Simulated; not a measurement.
**RbGaO$_{2}$: input, output and frames of a trajectory**

These are results of an electronic-structure code, DFT PBEsol, scalar-relativistic, plane waves, PAW, not measurements. Cutoff 420 eV, shifted (0.5, 0.5, 0.0 steps) 2×2×1 k-points, Fermi–Dirac smearing of 0.069 eV. The mesh is coarse. No spin polarisation.

16 atoms, starting at 1.02 times the perfect crystal's volume (space group Fd-3m, the cell as given, not relaxed at this level); Langevin thermostat at 800 K (friction 0.005 fs⁻¹), fixed cell; 101 steps of 4 fs. The run is short and not equilibrated. The time step is on the long side.

The calculation finished and met its thresholds.

Command:
```bash
dft run input.yaml --threads 4 --pin off --max-ram 5120MiB --backend cpu --events-out ev --progress --plain --runs-dir out
```

Input:
```yaml
crystal:
  lattice:
    - [4.207556474, 0.0, -4.207556474]
    - [-4.207556474, 0.0, -4.207556474]
    - [0.0, 8.415112948, 0.0]
  atoms:
    - { symbol: Rb, position: [0.5, 0.5, 0.5] }
    - { symbol: Rb, position: [0.0, 0.0, 0.0] }
    - { symbol: Rb, position: [0.5, 0.0, 0.75] }
    - { symbol: Rb, position: [0.0, 0.5, 0.25] }
    - { symbol: Ga, position: [0.5, 0.0, 0.25] }
    - { symbol: Ga, position: [0.0, 0.5, 0.75] }
    - { symbol: Ga, position: [0.5, 0.5, 0.0] }
    - { symbol: Ga, position: [0.0, 0.0, 0.5] }
    - { symbol: O, position: [0.5, 0.25, 0.125] }
    - { symbol: O, position: [0.0, 0.75, 0.625] }
    - { symbol: O, position: [0.75, 0.5, 0.875] }
    - { symbol: O, position: [0.25, 0.0, 0.375] }
    - { symbol: O, position: [0.5, 0.75, 0.125] }
    - { symbol: O, position: [0.0, 0.25, 0.625] }
    - { symbol: O, position: [0.25, 0.5, 0.875] }
    - { symbol: O, position: [0.75, 0.0, 0.375] }
basis:
  ecutwfc: 420
kpoints:
  mp_grid: { grid: [2, 2, 1], shift: [0.5, 0.5, 0.0] }
hamiltonian:
  xc: pbesol
scf:
  occupations: { method: fermi_dirac, width: 0.0689 }
  lower_state_search: "off"
  convergence: { dr2_threshold: 1.0e-07 }
output:
  forces: true
  stress: true
md:
  timestep: 4.0
  n_steps: 101
  ensemble: nvt_langevin
  temperature: 800.0
  initial_velocities: maxwell_boltzmann
  seed: 79932
  friction: 0.005
```

Output (its end):
```
...
md step   101: t =   404.00 fs T =   783.2 K  F+E_penalty+E_count = -32334.25211173 eV  E_kin = 1.619801 eV  P_inst = -3.9854 GPa (9 SCF iters)
SCF converged after 9 iterations
Free energy (F): -32334.252112 eV
Harris-Foulkes:  -32334.252112 eV  (|F-HF|=2.24e-9)
Internal energy: -32334.252112 eV  (E = F + TS)
E sigma→0 (E₀):  -32334.252112 eV
Fermi energy:    6.116487 eV
--- Per-component energies (eV) ---
  E_band       = -678.204595
  E_kinetic    = 2621.082532
  E_local      = -15483.486638  (includes V_loc(G=0)·N_el)
  E_nonlocal   = 2816.723370
  E_hartree    = 6508.607831
  E_xc         = -1365.968256
  E_vxc        = -1516.219631  (∫ρ·V_xc dr)
  E_paw        = -19323.166619  (= ΣΔE_a)
  E_vpaw       = -2133.533580  (= ΣTr[D̂ρ^β])
  E_aug_tail   = 0.018963  (compensation charges beyond the density's cutoff)
  E_ewald      = -8112.292193
  E_core_change = 4.228898  (= ΣΔE_core)
  E_smearing   = -0.000000  (= −TS)
  E_closure    = -0.000000  (closes the sum)
  Σ components = -32334.252112   (vs F -32334.252112, Δ=0.00e0)
--- Forces (eV/Å), atoms counted from 1 ---
  atom   1  Rb    -0.31964499    -0.61329567    -0.08591713
  atom   2  Rb     0.10807241    -0.24602068     0.34018635
  atom   3  Rb     0.07268546     0.40971045     0.39208853
  atom   4  Rb     0.41152512     0.33794280    -0.05068452
  atom   5  Ga    -0.61232109     0.22639390    -0.26167047
  atom   6  Ga     0.48389600     0.74751979     1.29718116
  atom   7  Ga     0.29912363     0.80506983    -0.19816045
  atom   8  Ga     1.53440930     1.04870017    -1.45482272
  atom   9  O     -0.24919483    -0.32536269     0.68842678
  atom  10  O     -0.08382877    -0.27062723     0.20807302
  atom  11  O      0.34841403    -0.69903902    -0.75964271
  atom  12  O      0.53206350    -0.73645375    -0.73767227
  atom  13  O     -0.06980331     0.28884066    -0.61151509
  atom  14  O     -1.17514430     0.43673845    -0.74080769
  atom  15  O     -0.07749410    -0.83727442     0.87584174
  atom  16  O     -1.20274155    -0.57288510     1.09909492
  max |Σ_I F_I| component: 4.25e-5 eV/Å
--- Stress (GPa, compression-positive) ---
       -3.789933       0.294618       1.206295
        0.294618      -4.930791      -0.793513
        1.206295      -0.793513      -4.977639
  P = ⅓ Tr σ = -4.5661 GPa (-45.661 kbar)
--- MD trajectory: 101 steps, t = 0.0 → 404.0 fs ---
  final state: T = 783.2 K   F+E_penalty+E_count = -32334.25211173 eV   E_kin = 1.619801 eV
```

Frames along the run (Å, eV/Å; dE is the potential energy from the first frame):

```xyz
16
Lattice="4.208 0.000 -4.208 -4.208 0.000 -4.208 0.000 8.415 0.000" Properties=species:S:1:pos:R:3:forces:R:3 pbc="T T T" time_fs=0.00 dE_eV=0.0000 T_K=750
Rb    0.000    4.208   -4.208    0.000    0.000    0.000
Rb    0.000    0.000    0.000    0.000    0.000    0.000
Rb    2.104    6.311   -2.104    0.000    0.000    0.000
Rb   -2.104    2.104   -2.104    0.000    0.000    0.000
Ga    2.104    2.104   -2.104    0.000    0.000    0.000
Ga   -2.104    6.311   -2.104    0.000    0.000    0.000
Ga    0.000    0.000   -4.208    0.000    0.000    0.000
Ga    0.000    4.208    0.000    0.000    0.000    0.000
O     1.052    1.052   -3.156    0.000    0.000    0.000
O    -3.156    5.259   -3.156    0.000    0.000    0.000
O     1.052    7.363   -5.259    0.000    0.000    0.000
O     1.052    3.156   -1.052    0.000    0.000    0.000
O    -1.052    1.052   -5.259    0.000    0.000    0.000
O    -1.052    5.259   -1.052    0.000    0.000    0.000
O    -1.052    7.363   -3.156    0.000    0.000    0.000
O     3.156    3.156   -3.156    0.000    0.000    0.000
16
Lattice="4.208 0.000 -4.208 -4.208 0.000 -4.208 0.000 8.415 0.000" Properties=species:S:1:pos:R:3:forces:R:3 pbc="T T T" time_fs=32.00 dE_eV=0.1595 T_K=879
Rb   -0.113    4.127   -4.136   -0.096   -0.011    0.075
Rb   -0.051   -0.138    0.077   -0.014    0.222    0.000
Rb    2.113    6.272   -2.066   -0.102    0.121    0.222
Rb   -2.213    1.994   -2.078   -0.020   -0.063    0.022
Ga    2.119    2.211   -2.070    0.910   -0.229   -0.337
Ga   -2.098    6.333   -2.099   -0.326    1.575   -1.100
Ga    0.058    0.066   -4.218   -0.127    0.165    0.721
Ga   -0.060    4.313   -0.037    0.827   -1.788    0.626
O     0.943    1.061   -2.778   -1.609   -1.436   -1.186
O    -3.111    5.310   -3.185   -0.984   -0.507    0.134
O     1.235    7.697   -5.415    0.275   -0.103    0.138
O     1.302    3.445   -1.024   -0.073    0.678   -0.008
O    -0.761    1.203   -5.446    0.118    0.138    0.717
O    -1.039    5.476   -0.985    0.513   -0.402    0.752
O    -1.042    7.172   -3.431    0.436    0.344   -0.335
O     3.153    2.836   -3.515    0.274    1.296   -0.440
16
Lattice="4.208 0.000 -4.208 -4.208 0.000 -4.208 0.000 8.415 0.000" Properties=species:S:1:pos:R:3:forces:R:3 pbc="T T T" time_fs=64.00 dE_eV=0.4911 T_K=707
Rb   -0.156    4.072   -4.100    0.259    0.253    0.096
Rb   -0.063   -0.293    0.168   -0.206    0.302   -0.282
Rb    2.110    6.280   -1.980    0.044    0.457   -0.319
Rb   -2.350    1.921   -2.059    0.567    0.541   -0.267
Ga    2.154    2.332   -2.132   -0.260   -0.934   -1.091
Ga   -2.116    6.476   -2.197    0.830    0.151    0.727
Ga    0.036    0.140   -4.181    0.245   -0.549   -0.457
Ga   -0.045    4.296   -0.028    0.078    0.927   -0.843
O     0.602    0.973   -2.616    1.271    0.947    0.135
O    -3.362    5.305   -2.870   -0.691   -0.757   -0.419
O     1.390    7.955   -5.451   -0.466   -0.415    0.218
O     1.479    3.892   -1.369   -0.941   -0.913    0.789
O    -0.645    1.498   -5.376   -1.042    0.082    0.060
O    -1.117    5.705   -0.788    0.562   -0.559   -0.171
O    -1.008    7.036   -3.701   -0.378    0.457    0.407
O     2.984    2.875   -3.917    0.129    0.009    1.417
16
Lattice="4.208 0.000 -4.208 -4.208 0.000 -4.208 0.000 8.415 0.000" Properties=species:S:1:pos:R:3:forces:R:3 pbc="T T T" time_fs=92.00 dE_eV=0.5938 T_K=739
Rb   -0.117    4.072   -4.134    0.192    0.195    0.051
Rb   -0.084   -0.420    0.198   -0.062    0.867   -0.228
Rb    2.137    6.311   -1.932    0.116   -0.004   -0.344
Rb   -2.412    1.937   -2.147    0.419    0.677   -0.156
Ga    2.170    2.346   -2.263   -0.907   -0.057    1.137
Ga   -2.112    6.582   -2.198   -0.605   -2.282    1.640
Ga    0.032    0.180   -4.181   -0.463    0.922    0.496
Ga   -0.045    4.392   -0.113    0.109   -0.932    0.456
O     0.706    1.169   -2.594   -0.110   -1.050   -1.274
O    -3.576    5.032   -2.635    1.096    1.316   -0.593
O     1.215    7.925   -5.463   -0.090   -0.134    0.025
O     1.299    3.885   -1.439   -0.466   -0.323    0.666
O    -0.805    1.629   -5.209   -0.039   -0.863    0.309
O    -1.052    5.806   -0.780   -0.307    0.105   -0.827
O    -1.124    7.101   -3.628    0.404    1.000   -0.486
O     2.992    2.923   -3.768    0.713    0.562   -0.871
16
Lattice="4.208 0.000 -4.208 -4.208 0.000 -4.208 0.000 8.415 0.000" Properties=species:S:1:pos:R:3:forces:R:3 pbc="T T T" time_fs=124.00 dE_eV=0.2282 T_K=980
Rb   -0.033    4.034   -4.171   -0.046    0.161    0.017
Rb   -0.149   -0.448    0.251    0.157    1.106   -0.322
Rb    2.193    6.461   -1.910   -0.075   -0.142    0.200
Rb   -2.440    2.056   -2.265    0.069   -0.040   -0.096
Ga    2.124    2.373   -2.257    0.596   -1.521    1.006
Ga   -2.241    6.508   -2.109   -0.067    0.759   -0.804
Ga   -0.064    0.240   -4.155   -0.461    0.195   -0.684
Ga   -0.080    4.485   -0.151    1.004   -1.730    0.868
O     1.057    1.056   -2.942   -0.461   -0.756   -0.308
O    -3.381    5.190   -2.708   -0.650   -0.471   -1.341
O     0.819    7.795   -5.584    0.317   -0.062    0.233
O     1.248    3.630   -1.361   -1.789    2.458    1.361
O    -1.106    1.571   -5.020    0.458    0.077   -0.116
O    -0.970    5.837   -1.007    0.583   -0.529    0.657
O    -1.315    7.425   -3.522   -0.408   -0.446    0.488
O     3.103    3.054   -3.617    0.774    0.942   -1.158
16
Lattice="4.208 0.000 -4.208 -4.208 0.000 -4.208 0.000 8.415 0.000" Properties=species:S:1:pos:R:3:forces:R:3 pbc="T T T" time_fs=156.00 dE_eV=0.8187 T_K=613
Rb    0.058    3.985   -4.208   -0.066    0.533    0.296
Rb   -0.200   -0.365    0.219    0.060    0.713   -0.604
Rb    2.208    6.637   -1.895   -0.509   -0.308    0.292
Rb   -2.417    2.171   -2.292    0.052   -0.403    0.004
Ga    2.156    2.375   -2.164   -1.003   -0.688    0.209
Ga   -2.367    6.488   -2.136    2.081    1.756    1.130
Ga   -0.203    0.298   -4.191    1.762   -2.510    1.054
Ga   -0.022    4.421   -0.067   -1.030    0.673   -1.337
O     1.357    0.860   -3.208   -0.509    1.061    0.537
O    -3.279    5.344   -3.092   -0.335   -0.837    0.563
O     0.576    7.715   -5.599    0.275   -0.372    0.162
O     1.145    3.853   -1.332    1.375   -1.676   -1.577
O    -1.241    1.511   -4.890   -1.079    2.540   -1.302
O    -0.865    5.828   -1.114   -1.088   -0.547    0.249
O    -1.509    7.601   -3.390    0.329    0.364   -0.084
O     3.227    3.069   -3.514   -0.314   -0.300    0.407
16
Lattice="4.208 0.000 -4.208 -4.208 0.000 -4.208 0.000 8.415 0.000" Properties=species:S:1:pos:R:3:forces:R:3 pbc="T T T" time_fs=188.00 dE_eV=0.5460 T_K=732
Rb    0.204    3.992   -4.229    0.055    0.747    0.115
Rb   -0.242   -0.209    0.136    0.017    0.410   -0.303
Rb    2.175    6.784   -1.858   -0.477   -0.864    0.115
Rb   -2.475    2.161   -2.309    0.192    0.129    0.149
Ga    2.134    2.331   -2.075    0.751    0.630   -0.531
Ga   -2.358    6.608   -2.107   -0.005   -1.819   -0.509
Ga   -0.137    0.255   -4.163   -0.800    1.112    0.553
Ga   -0.037    4.384   -0.140    0.266   -0.230   -0.566
O     1.300    1.079   -3.283    0.083   -0.390    0.605
O    -3.296    5.214   -3.024    0.381    1.184    0.351
O     0.433    7.536   -5.491    0.519    0.293   -0.095
O     1.148    3.807   -1.573   -0.512    0.067    0.291
O    -1.223    1.848   -4.641    0.349   -1.474   -1.267
O    -1.188    5.535   -1.110   -0.065    0.571    0.544
O    -1.574    7.736   -3.349    0.360    0.305    0.194
O     3.554    2.937   -3.353   -1.112   -0.670    0.354
16
Lattice="4.208 0.000 -4.208 -4.208 0.000 -4.208 0.000 8.415 0.000" Properties=species:S:1:pos:R:3:forces:R:3 pbc="T T T" time_fs=216.00 dE_eV=0.3379 T_K=971
Rb    0.343    4.048   -4.147   -0.158    0.415   -0.238
Rb   -0.273   -0.059   -0.006   -0.038    0.233    0.031
Rb    2.142    6.782   -1.807    0.015   -0.597   -0.014
Rb   -2.474    2.106   -2.278    0.311    0.115   -0.052
Ga    2.223    2.290   -2.031    0.236    1.693   -0.830
Ga   -2.353    6.564   -2.116   -0.120   -0.635    0.584
Ga   -0.057    0.300   -4.089   -0.413   -0.670    0.040
Ga   -0.028    4.364   -0.208   -0.215   -0.278    1.406
O     1.214    1.171   -3.041   -0.645   -1.430   -0.508
O    -3.285    5.280   -3.016   -0.298   -0.231   -1.064
O     0.422    7.447   -5.392    0.823    0.614    0.197
O     1.079    3.785   -1.606    0.155   -0.269    0.523
O    -1.047    1.638   -4.853    0.031    0.240    0.320
O    -1.493    5.458   -0.739    0.530    0.526   -0.402
O    -1.536    7.856   -3.231    0.143   -0.365    0.771
O     3.593    2.814   -3.276   -0.357    0.641   -0.765
16
Lattice="4.208 0.000 -4.208 -4.208 0.000 -4.208 0.000 8.415 0.000" Properties=species:S:1:pos:R:3:forces:R:3 pbc="T T T" time_fs=248.00 dE_eV=0.3807 T_K=950
Rb    0.449    4.136   -4.082   -0.457    0.347   -0.033
Rb   -0.308    0.118   -0.132   -0.137   -0.295   -0.007
Rb    2.132    6.716   -1.692    0.207   -0.128   -0.063
Rb   -2.508    2.057   -2.213    0.232   -0.345   -0.118
Ga    2.322    2.394   -2.102   -1.356   -1.152    0.365
Ga   -2.323    6.391   -2.037   -0.010    1.682    1.186
Ga   -0.046    0.258   -3.972    0.156   -1.749    0.343
Ga   -0.089    4.271   -0.113    1.043    3.163   -0.934
O     1.222    0.911   -2.779    0.369    0.856   -0.087
O    -3.201    5.443   -3.233   -0.975   -1.468   -1.309
O     0.651    7.557   -5.332   -0.269   -0.074    0.463
O     1.117    3.765   -1.510    0.317   -0.378    0.035
O    -0.904    1.433   -5.066   -0.382    1.415    0.039
O    -1.525    5.524   -0.615    1.182   -1.349    0.274
O    -1.297    7.759   -2.732    1.110    0.862   -1.167
O     3.516    2.869   -3.465   -1.029   -1.388    1.012
16
Lattice="4.208 0.000 -4.208 -4.208 0.000 -4.208 0.000 8.415 0.000" Properties=species:S:1:pos:R:3:forces:R:3 pbc="T T T" time_fs=280.00 dE_eV=0.8415 T_K=822
Rb    0.494    4.308   -4.047   -0.822   -0.108    0.265
Rb   -0.333    0.275   -0.269    0.326   -0.679    0.294
Rb    2.175    6.703   -1.632    0.047   -0.292   -0.017
Rb   -2.519    1.931   -2.133    0.114    0.159   -0.260
Ga    2.265    2.331   -2.179    0.364   -0.999    1.486
Ga   -2.287    6.381   -1.929    1.056   -0.703   -0.891
Ga    0.046    0.106   -3.823    0.151    1.329   -1.191
Ga   -0.105    4.244   -0.055    2.682   -1.090   -0.495
O     1.264    0.818   -2.614    0.344    0.101   -0.291
O    -3.168    5.394   -3.367    0.734    0.793    1.549
O     0.808    7.397   -5.137   -0.595    0.406    0.371
O     1.238    3.656   -1.413   -0.213    0.228   -0.195
O    -0.734    1.664   -4.849   -0.085   -0.673   -0.098
O    -1.389    5.225   -0.668   -2.134    1.808   -1.676
O    -0.887    7.605   -2.555   -1.511   -1.072   -0.165
O     3.345    2.626   -3.738   -0.457    0.789    1.314
16
Lattice="4.208 0.000 -4.208 -4.208 0.000 -4.208 0.000 8.415 0.000" Properties=species:S:1:pos:R:3:forces:R:3 pbc="T T T" time_fs=312.00 dE_eV=1.0640 T_K=704
Rb    0.500    4.482   -3.945   -0.503   -0.264    0.077
Rb   -0.375    0.327   -0.435    0.382   -0.234    0.842
Rb    2.182    6.697   -1.637    0.330   -0.469    0.014
Rb   -2.551    1.739   -2.012   -0.291    0.876   -0.406
Ga    2.208    2.191   -2.087    1.847    2.441    1.025
Ga   -2.213    6.442   -1.924   -0.883   -2.165    0.574
Ga    0.064    0.119   -3.785   -0.320    1.230   -0.211
Ga    0.001    4.323   -0.103    1.506   -1.834    0.809
O     1.341    0.767   -2.587   -0.741   -1.593   -0.122
O    -3.294    5.347   -3.072    0.313    0.929    0.504
O     0.875    7.376   -4.874    1.285   -0.983   -1.778
O     1.319    3.668   -1.368   -0.246   -0.178    0.252
O    -0.643    1.625   -4.638   -0.890   -0.297   -0.777
O    -1.357    5.073   -0.860   -1.915    2.294   -1.714
O    -0.895    7.378   -2.712   -0.264    0.604   -0.135
O     3.151    2.794   -3.671    0.388   -0.358    1.046
16
Lattice="4.208 0.000 -4.208 -4.208 0.000 -4.208 0.000 8.415 0.000" Properties=species:S:1:pos:R:3:forces:R:3 pbc="T T T" time_fs=340.00 dE_eV=0.8005 T_K=774
Rb    0.464    4.598   -3.830   -0.198   -0.136   -0.148
Rb   -0.403    0.339   -0.515    0.685   -0.539    1.240
Rb    2.177    6.625   -1.728    0.655   -0.331    0.202
Rb   -2.576    1.615   -1.921   -0.684    0.982   -0.861
Ga    2.310    2.224   -1.931    0.135   -0.884   -0.370
Ga   -2.197    6.426   -1.948   -1.149   -0.242   -0.696
Ga    0.074    0.185   -3.804    0.100   -1.015   -0.563
Ga    0.149    4.304   -0.093   -2.065    0.684    1.430
O     1.372    0.573   -2.490   -0.156    1.605   -0.608
O    -3.423    5.457   -2.934   -0.673   -0.516   -1.174
O     0.957    7.378   -4.989   -0.328    1.107    0.549
O     1.341    3.591   -1.234   -0.122    0.137   -0.164
O    -0.892    1.478   -4.764    0.795   -0.162    0.673
O    -1.240    5.206   -1.125    2.017   -1.776    1.605
O    -1.061    7.460   -2.891    0.262    1.052   -0.540
O     3.210    2.907   -3.394    0.728    0.032   -0.574
16
Lattice="4.208 0.000 -4.208 -4.208 0.000 -4.208 0.000 8.415 0.000" Properties=species:S:1:pos:R:3:forces:R:3 pbc="T T T" time_fs=372.00 dE_eV=0.5918 T_K=846
Rb    0.404    4.669   -3.757   -0.227   -0.554   -0.048
Rb   -0.356    0.289   -0.486    0.533   -0.343    0.777
Rb    2.264    6.472   -1.865    0.528    0.309    0.333
Rb   -2.619    1.555   -1.954   -0.290    0.835   -0.766
Ga    2.399    2.197   -1.815   -0.177    1.042   -1.219
Ga   -2.198    6.310   -2.028   -0.003    0.927    0.700
Ga    0.111    0.202   -3.794   -0.747   -1.606   -0.864
Ga    0.158    4.295    0.078   -0.785   -0.755   -0.733
O     1.352    1.011   -2.754   -0.399   -0.739    0.045
O    -3.572    5.645   -3.004   -0.166   -0.292   -0.114
O     1.079    7.555   -5.102   -0.369   -0.127    1.141
O     1.412    3.572   -1.133   -0.396    0.932    0.492
O    -0.951    1.333   -4.739    0.651    0.131    0.531
O    -1.026    5.196   -1.160    0.061   -0.237    0.175
O    -1.373    7.635   -3.009    1.504    0.375   -0.491
O     3.472    2.877   -3.244    0.281    0.102    0.042
16
Lattice="4.208 0.000 -4.208 -4.208 0.000 -4.208 0.000 8.415 0.000" Properties=species:S:1:pos:R:3:forces:R:3 pbc="T T T" time_fs=404.00 dE_eV=0.6209 T_K=783
Rb    0.291    4.682   -3.667   -0.320   -0.613   -0.086
Rb   -0.288    0.207   -0.428    0.108   -0.246    0.340
Rb    2.401    6.361   -1.946    0.073    0.410    0.392
Rb   -2.677    1.597   -2.056    0.412    0.338   -0.051
Ga    2.412    2.307   -1.823   -0.612    0.226   -0.262
Ga   -2.262    6.303   -2.079    0.484    0.748    1.297
Ga    0.079    0.092   -3.840    0.299    0.805   -0.198
Ga   -0.021    4.259    0.118    1.534    1.049   -1.455
O     1.414    1.173   -2.998   -0.249   -0.325    0.688
O    -3.642    5.763   -3.123   -0.084   -0.271    0.208
O     1.147    7.336   -4.775    0.348   -0.699   -0.760
O     1.502    3.799   -0.969    0.532   -0.736   -0.738
O    -0.900    1.418   -4.686   -0.070    0.289   -0.612
O    -1.050    5.127   -1.164   -1.175    0.437   -0.741
O    -1.367    7.647   -3.092   -0.077   -0.837    0.876
O     3.731    2.806   -3.186   -1.203   -0.573    1.099
```

Wall times with 16 atoms in the input: PBEsol single point, 1.2 s; PBEsol dynamics run, 86 s. They ran on 4 threads (processor not recorded). The times give a sense of scale, and aren't a controlled comparison. The program was a development build.
